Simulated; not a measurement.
Structure: BaZrSe3 (Pnma) from a database of computed structures, at its r2SCAN minimum. It is orthorhombic, Pnma (No. 62); a = 9.163 Å, b = 4.055 Å, c = 15.029 Å in the conventional setting, 27.92 Å³ an atom. Around Ba lie 9 Se at 3.32–3.93 Å; around Zr lie 6 Se at 2.58–2.78 Å; around Se lie 2 Zr at 2.72 Å and 3 Ba at 3.39–3.46 Å; around Se lie 3 Zr at 2.74–2.78 Å and 2 Ba at 3.40–3.93 Å; around Se lie 1 Zr at 2.58 Å and 4 Ba at 3.32 Å.

The questions ask for values computed with a PAW code on this geometry. Calculated for a static, non-magnetic cell.

(1) What gap does PBE give, and where are the band edges?

(2) What does PBE+SOC give for the gap (4×6×2 mesh)?

(3) Estimate the gap with r2SCAN on 4×6×2.

(4) Estimate the gap with HSE06 on 2×4×2.

(5) How does the gap change from PBE to PBE0 (2×4×2)?

(6) What are ε∞ and the Born charges with r2SCAN?

Answers

(1) PBE gives a direct gap of 0.37 eV at Γ.

(2) PBE+SOC gives a direct gap of 0.31 eV at Γ. The gap differs by -0.06 eV from PBE's.

(3) The r2SCAN gap is direct at Γ: 0.65 eV. The gap differs by +0.28 eV from PBE's.

(4) HSE06 gives a direct gap of 1.01 eV at Γ. The gap differs by +0.64 eV from PBE's.

(5) The PBE0 gap is direct at Γ: 1.66 eV. The gap differs by +1.29 eV from PBE's.

(6) ε∞: 7.2, 9.2 and 7.2 along x, y and z. Born charges, averaged over directions: Ba +2.88, Zr +5.16, Se -2.82 to -2.52 e. The program notes that the ground state's band table doesn't vouch for all the bands that the response reads. The program warns that the response isn't settled on this k mesh.

Only the levels marked +SOC include spin-orbit coupling.

The meshes of the hybrids are coarse, so their gaps aren't converged to the digits shown.

Cost: 8 timed runs behind this (inputs of 20 atoms) took 15 s to 6 min of wall time each (median 26 s), on one NVIDIA H100 GPU, with 2 threads of AMD EPYC 7R13 (Zen 3). Of these: PBE band structure, 15 s; r2SCAN single point, 16 s; PBE relaxation, 25 s; r2SCAN relaxation, 27 s; PBE0 single point, 4.8 min; HSE06 single point, 4.9 min. The times give a sense of scale, and aren't a controlled comparison. The hosts were shared, and the program was a development build.
